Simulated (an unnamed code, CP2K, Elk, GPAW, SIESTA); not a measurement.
# PbO: band gap by level of theory

The structure is tetragonal, space group P4/nmm (No. 129). The conventional cell has a = 3.990 Å, b = 3.990 Å, c = 5.010 Å, α = 90.00°, β = 90.00°, γ = 90.00°. Pb (site symmetry 4mm) is surrounded by 4 O at 2.33 Å. O (site symmetry -4m2) has 4 Pb at 2.33 Å as nearest neighbours.

```csv
rung,level,program and potentials,cutoff (eV),k mesh,task,core time,chip,band gap (eV),miss (eV),notes
LDA,LDA,"unnamed code, all-electron LAPW, scalar-relativistic",-,7 × 7 × 6,band structure,30 s,AMD EPYC 9R45 Zen 5,(a),?,from the band path
GGA,PBEsol,"unnamed code, all-electron LAPW, scalar-relativistic",-,7 × 7 × 6,band structure,32 s,AMD EPYC 9R45 Zen 5,1.09,-0.81,from the band path
GGA,PBE,"CP2K, POTENTIAL_UZH Pb GTH-PBE-q4, O GTH-PBE-q6; TZVP-MOLOPT-PBE-GTH basis",-,7 × 7 × 6,band structure,-,Arm Neoverse N1,0.92,-0.98,atomic basis; 5 valence electrons an atom on average; from the band path
GGA,PBE,"SIESTA, files PseudoDojo sr-pbe-0.4.1-standard, DZP (energy shift 0.003 Ry; two zetas on semicore shells)",-,7 × 7 × 6,band structure,-,Intel Xeon 6975P-C Granite Rapids,1.10,-0.80,atomic basis; 10 valence electrons an atom on average; from the band path
model potential,TB-mBJ,"GPAW, GPAW PAW data sets for LDA (gpaw-data 1.2.1)",800,4 × 4 × 4,single point,-,Intel Xeon 6975P-C Granite Rapids,1.63,-0.27,coarse mesh; potentials made for LDA; 10 valence electrons an atom on average; mesh may miss the edge
LDA,LDA,"GPAW, PAW data sets generated for this functional",800,4 × 4 × 4,band structure,-,Intel Xeon Platinum 8488C Sapphire Rapids,1.09,-0.81,coarse mesh; 10 valence electrons an atom on average; from the band path
GGA,PBEsol,"GPAW, PAW data sets generated for this functional",800,5 × 5 × 4,band structure,-,Arm Neoverse V1,(b),?,10 valence electrons an atom on average; from the band path
GGA,PBEsol,"Elk, all-electron APW+lo",-,7 × 7 × 6,band structure,-,Arm Neoverse V1,1.10,-0.80,from the band path
GGA,PBE,"Elk, all-electron APW+lo",-,7 × 7 × 6,band structure,-,Arm Neoverse V1,(c),?,from the band path
model potential,TB-mBJ,"GPAW, GPAW PAW data sets for LDA (gpaw-data 1.2.1)",800,6 × 6 × 4,single point,-,Arm Neoverse N1,1.63,-0.27,potentials made for LDA; 10 valence electrons an atom on average; mesh may miss the edge
meta-GGA,r2SCAN,"GPAW, GPAW PAW data sets (gpaw-data 1.2.1)",800,5 × 5 × 4,band structure,-,Intel Xeon Skylake/Cascade Lake,1.43,-0.47,potentials made for PBE; 10 valence electrons an atom on average; from the band path
```

Times are single runs on shared hosts, so they are rough; meshes, cutoffs and the tasks' sizes weigh on the time. All rows: no spin polarisation. Gaps are the least found on the k mesh or the band path, and a mesh can miss the band edges. The cell comes from a database and isn't always the measured one. Meshes differ between rows, which moves values too. All levels ran on this one cell, unrelaxed unless noted. Meshes are those of the run's cell of 4 atoms unless a note names another. Misses use the values as printed. Runs on faulty files, with rough fits or with known faults for this quantity aren't shown. No row holds spin-orbit coupling.

Measured: 1.9 eV (arxiv:1210.8405). The runs are for a static lattice.

Q: Estimate the values left out from the other rows.

A: (a) 1.11 eV, miss -0.79; (b) 1.06 eV, miss -0.84; (c) 1.16 eV, miss -0.74.
